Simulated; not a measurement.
Crystal: Bi2Pd (Urvantsevite).

```xyz
3
Lattice="-1.6810 1.6810 6.4915 1.6810 -1.6810 6.4915 1.6810 1.6810 -6.4915" Properties=species:S:1:pos:R:3 pbc="T T T"
Bi    0.0000    0.0000    8.2702
Bi    0.0000    0.0000    4.7128
Pd    0.0000    0.0000    0.0000
```

| Property | Result |
| --- | --- |
| Program | unnamed code |
| Task | relaxation of cell and atoms |
| Functional | BLYP |
| Potentials or basis | built-in PAW |
| Cutoff | 420 eV (not typed: the program's choice for these potentials) |
| k mesh | 11 × 11 × 11 |
| Occupations | fermi-dirac, width 0.05 eV |
| Spin | no spin polarisation |

At the start: volume 24.46 Å³/atom.

Question: Where does the relaxation end?

Answer: It ends after 5 steps and the volume is 27.93 Å³/atom (+14.2 %); space group I4/mmm (No. 139, to 0.05 Å).

Step by step:
```
step  energy change (eV)  largest force (eV/Å)  volume (Å³)
   1              0.0000                0.2747        73.37
   2             -0.2003                0.2563        84.41
   3             -0.2178                0.0269        83.80
   4             -0.2180                0.0010        83.80
   5             -0.2208                0.0003        83.80
```

Final structure:
```yaml
crystal:
  lattice:
    - [-1.74955, 1.74955, 6.84406]
    - [1.74955, -1.74955, 6.84406]
    - [1.74955, 1.74955, -6.84406]
  atoms:
    - { symbol: Bi, position: [0.63056, 0.63056, 0.00000] }
    - { symbol: Bi, position: [0.36944, 0.36944, 0.00000] }
    - { symbol: Pd, position: [0.00000, 0.00000, 0.00000] }
```

Caveat: the plane-wave basis is chosen anew once the cell has moved, so the energies of steps on either side of that aren't comparable; the volume moved by +14 % from the deposited cell, more than functionals usually miss; the PAW data sets come from PBE, with cores solved anew for the run's functional, which leaves a small shift of forces and pressure.

The BLYP cell relaxation behind this (3 atoms in its input) needed 48 s on 2 threads of Arm Neoverse V1, with a peak memory of 0.55 GiB. The command was `dft run input.yaml --threads 2 --pin off --max-ram 5120MiB --backend cpu --events-out ev --progress --plain --runs-dir out`. The host was shared, and the program was a development build.
